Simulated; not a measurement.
## BaTiO3 with Sn replacing Ti: gradients before and after relaxing the atoms

Start: a supercell of BaTiO3 (cubic perovskite type, Pm-3m) built from a measured structure from the Crystallography Open Database (COD), with all atoms left at the host's positions.

Space group Im-3m (No. 229); a = 8.0120 Å.

```
site  Wyckoff  site symmetry       x       y       z
  Ba       8c           .-3m  0.2500  0.2500  0.2500
  Sn       2a           m-3m  0.0000  0.0000  0.0000
  Ti       6b         4/mm.m  0.0000  0.0000  0.5000
  O9      12e           4m.m  0.2500  0.0000  0.0000
 O10      12d          -4m.2  0.2500  0.0000  0.5000
```

One atom of each set is listed; the run and its k-mesh use a cell of 20 atoms with edges of 6.94, 6.94, 6.94 Å.

All values are calculated (DFT, PBE, plane waves and PAW, scalar-relativistic, 420 eV cutoff, Γ-centred 3×3×3 k-points, Fermi–Dirac smearing 0.01 eV), not measured.

The largest force at the start is 1.9 eV/Å. Relaxing the ions at fixed cell moves them by 0.056 Å at most (atom 9, O) and 0.031 Å rms. End positions:

Ba (0.2500, 0.2500, 0.2500)
Sn (0.0000, 0.0000, 0.0000)
Ti (0.0000, 0.0000, 0.5000)
O9 (0.2570, 0.0000, 0.0000)
O10 (0.2500, 0.0000, 0.5000)

```csv
site,moved (Å),first shell before,first shell after,V_zz before (10²¹ V/m²),η before
Ba,0.000,12 O at 2.83 Å,12 O at 2.83 Å,1.03,0.00
Sn,0.000,6 O at 2.00 Å,6 O at 2.06 Å,0.00,–
Ti,0.000,6 O at 2.00 Å,6 O at 1.95–2.00 Å,0.61,0.00
O9,0.056,"1 Sn at 2.00 Å, 1 Ti at 2.00 Å, angle 180°","1 Ti at 1.95 Å, 1 Sn at 2.06 Å, angle 180°",5.96,0.00
O10,0.000,"2 Ti at 2.00 Å, angle 180°","2 Ti at 2.00 Å, angle 180°",2.54,0.00
```

Problem. What are V_zz and η after the relaxation?

Solution. 

| site | V_zz after | η after | change of V_zz |
| --- | --- | --- | --- |
| Ba | 3.28 | 0.00 | +2.25 |
| Sn | 0.00 | – | 0.00 |
| Ti | -1.22 | 0.00 | -1.83 |
| O9 | 6.33 | 0.00 | +0.37 |
| O10 | 2.56 | 0.00 | +0.02 |

The largest change of V_zz is on Ba, from 1.03 to 3.28. V_zz changes sign on Ti (same axis).

The defect repeats with the cell of 20 atoms, so it feels its images: sites between two images don't show the values beside a lone defect, and zeros or small values of η there can come from the images' arrangement. O carries a gradient in the pure host already, so the values there aren't the defect's effect alone. This high-symmetry form of BaTiO3 is unstable when cold, to polar off-centring of Ti. The symmetry of the cell holds that distortion back, wholly or in part, and it would change the field gradients, the more the larger the distortion. Without spin–orbit coupling (the program notes it for Ba and Sn) the gradients can shift by some per cent, and by up to a factor of two, as the program warns. The cell keeps the host's lattice, where the PBE pressure is 7 GPa.
Before: The neighbours have not yet relaxed around the defect (largest force 1.9 eV/Å), so a real crystal will differ.
After: The relaxation keeps the site symmetry m-3m of the start, so the impurity can't leave its site; a start off the site could end lower.

Run times: of two timed runs behind this (inputs of 20 atoms), the shorter took 13 s of wall time and the longer 31 s, on one thread of Arm Neoverse V2. Launch command: `dft run input.yaml --threads 1 --pin off --max-ram 3072MiB --backend cpu --events-out ev --progress --plain --runs-dir out`. The machines were shared with other jobs. The program was a development build.
